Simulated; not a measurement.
EuGe3Ir:

```
CELL_PARAMETERS angstrom
-2.23615 2.23615 5.06737
2.23615 -2.23615 5.06737
2.23615 2.23615 -5.06737
ATOMIC_POSITIONS crystal
Ir 0.34772 0.34772 0.00000
Eu 0.00035 0.00035 0.00000
Ge 0.58438 0.58438 0.00000
Ge 0.74508 0.24508 0.50000
Ge 0.24508 0.74508 0.50000
```

The cell is a database's computed one.

Base run:

| Quantity | Value |
| --- | --- |
| Program | unnamed code |
| Functional | PBE |
| Potentials or basis | built-in PAW |
| Cutoff | 420 eV (not typed: the program's choice for these potentials) |
| k mesh | 8 × 8 × 8 |
| Occupations | fermi-dirac, width 0.05 eV |
| Spin | collinear spin, random start |
| Starting moments | [-0.2, -3.5, 0.0, 0.0, 0.0] μB |

Its results: band gap on the k mesh none (metal or under the smearing width); pressure -0.4 GPa; largest force 0.153 eV/Å.

Question: After a change of settings the same cell gave: band gap on the k mesh none (metal or under the smearing width); pressure -2.8 GPa; largest force 0.298 eV/Å. Which change was it?
A. spin from collinear spin, random start to no spin polarisation
B. spin from collinear spin, random start to collinear spin, antiferromagnetic start; moments at the start from [-0.2, -3.5, 0.0, 0.0, 0.0] to [0.6, -7.0, 0.0, 0.0, 0.0]
C. spin from collinear spin, random start to collinear spin, ferrimagnetic start; moments at the start from [-0.2, -3.5, 0.0, 0.0, 0.0] to [0.6, -3.5, 0.0, 0.0, 0.0]
D. spin from collinear spin, random start to collinear spin, ferromagnetic start; moments at the start from [-0.2, -3.5, 0.0, 0.0, 0.0] to [0.6, 7.0, 0.0, 0.0, 0.0]

Answer: A.

Caveats: without U or exact exchange the f levels are misplaced, which can close gaps and shift moments and volumes.

Cost: 5 timed runs behind this (PBE single point; inputs of 5 atoms) needed 14 to 37 s of wall time each (median 15 s), on 2 threads of AMD EPYC 9R45 (Zen 5). Launch command: `dft run input.yaml --threads 2 --pin off --max-ram 5632MiB --backend cpu --events-out ev --progress --plain --runs-dir out`. The hosts were shared, and the program was a development build.
